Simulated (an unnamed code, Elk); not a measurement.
# Deforming AgCl

```xyz
4
Lattice="1.8709 -5.5566 0.0000 1.8709 5.5566 0.0000 0.0000 0.0000 3.9240" Properties=species:S:1:pos:R:3 pbc="T T T"
Ag    1.8709    1.1496    2.9430
Ag    1.8709   -1.1496    0.9810
Cl    1.8709   -4.0613    0.9810
Cl    1.8709    4.0613    2.9430
```

Atoms are numbered in the order listed.

Structure from Materials Project entry mp-570858 (possibly hypothetical), not relaxed further.

The calculation used DFT, PBE, all-electron APW+lo, Dirac cores, scalar-relativistic bands (Elk 11.2.3 with local patches).

Settings: a Γ-centred 8×8×7 k mesh, Fermi–Dirac smearing of 0.0272 eV, R·Kmax = 8 on the mean sphere radius, lmax = 10, no spin polarisation; local orbitals for empty d or f shells were added to the species files; the unnamed code's LAPW agrees with Elk's plain run of this crystal within 0.15 eV in the gap (where the two part, Elk's levels and gaps are left out).

Semilocal functionals give too small gaps.

x, y and z are the Cartesian axes of the cell as listed; fractional coordinates follow a strain, and an engineering shear is twice the off-diagonal strain component.

Vzz stands for the principal value of largest size of the field-gradient tensor, whatever its axis.

No spin–orbit coupling: at heavy atoms the gradients can be off by tens of per cent for that reason.

Problem. One change gave: Vzz in 10²¹ V/m²: Ag1 4.93 → 4.93 (η = 0.15), Cl3 -5.40 → -5.40 (η = 0.32); gap on the k mesh 0.45 → 0.45 eV. Which change was it?
A. equal xy, yz and zx engineering shear strains of +2 %
B. equal xy, yz and zx engineering shear strains of +3 %
C. equal xy, yz and zx engineering shear strains of -3 %
D. equal xy, yz and zx engineering shear strains of -1 %
E. equal xy, yz and zx engineering shear strains of -2 %

Solution. D. For equal xy, yz and zx engineering shear strains of -3 %: Vzz in 10²¹ V/m²: Ag1 4.93 → 4.92 (η = 0.41), Cl3 -5.40 → -5.47 (η = 0.52); gap on the k mesh 0.45 → 0.47 eV. For equal xy, yz and zx engineering shear strains of +2 %: Vzz in 10²¹ V/m²: Ag1 4.93 → 4.92 (η = 0.28), Cl3 -5.40 → -5.42 (η = 0.42); gap on the k mesh 0.45 → 0.46 eV. For equal xy, yz and zx engineering shear strains of -2 %: Vzz in 10²¹ V/m²: Ag1 4.93 → 4.93 (η = 0.28), Cl3 -5.40 → -5.43 (η = 0.41); gap on the k mesh 0.45 → 0.46 eV. For equal xy, yz and zx engineering shear strains of +3 %: Vzz in 10²¹ V/m²: Ag1 4.93 → 4.92 (η = 0.41), Cl3 -5.40 → -5.46 (η = 0.55); gap on the k mesh 0.45 → 0.47 eV.

Wall time of the runs with 4 atoms in the input: unnamed code, 1.8 min. They ran on one thread of Arm Neoverse N1 or Intel Xeon Platinum 8488C (Sapphire Rapids), where recorded. The times give a sense of scale. Some hosts were shared, so the times are rough. The unnamed code was a development build.
